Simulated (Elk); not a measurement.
An Elk run on MnV with settings drawn from a wide range, so not all are converged; totals and levels move with the basis, and no second program has checked them. The calculation used DFT, PBE, all-electron APW+lo, Dirac cores, scalar-relativistic bands in Elk 11.2.3 with local patches. Elk's input is in atomic units.

Command: `OMP_NUM_THREADS=1 elk` The run took 24 s on 1 thread of Arm Neoverse N1, on a shared host, peak memory 0.05 GiB.

```
tasks
  0
  110
  115
  10

xctype
  20

rgkmax
  5.5

gmaxvr
  10

lmaxapw
  9

lmaxo
  8

lmaxi
  2

nrmtscf
  1.5

nempty
  8

epspot
  1e-05

epsengy
  1e-05

maxscl
  100

swidth
  0.001

stype
  1

lradstp
  4

mixtype
  3

hmaxvr
  6

tforce
  .false.

sppath
  './'

avec
  5.32368445176 0.00000000000 0.00000000000
  0.00000000000 5.32368445176 0.00000000000
  0.00000000000 0.00000000000 5.32368445176

atoms
  2
  'Mn.in'
  1
  0.000000000000 0.000000000000 0.000000000000   0.000 0.000 0.000
  'V.in'
  1
  0.500000000000 0.500000000000 0.500000000000   0.000 0.000 0.000

ngridk
  9 9 9

wplot
  120 100 1
  -0.55 0.3
```

Muffin-tin radii in the species files: V 2.15, Mn 2.15 bohr.

Structure from Materials Project entry mp-316 (possibly hypothetical), not relaxed further. The listed cell was then made from it by scaling, straining or moving an atom.

Spin polarisation is left out, and whether a magnetic state lies lower isn't shown here.

Task: What does the run give?

Result: It converged; total energy -2107.8843 Ha, charge error 0.0001 e; sphere charges Mn1 23.51, V2 21.12 e; gap none; Mn1 core levels 1s 6421.8, 2s 737.5, 2p1/2 630.7, 2p3/2 620.2 eV below the Fermi level; 18 SCF iterations.
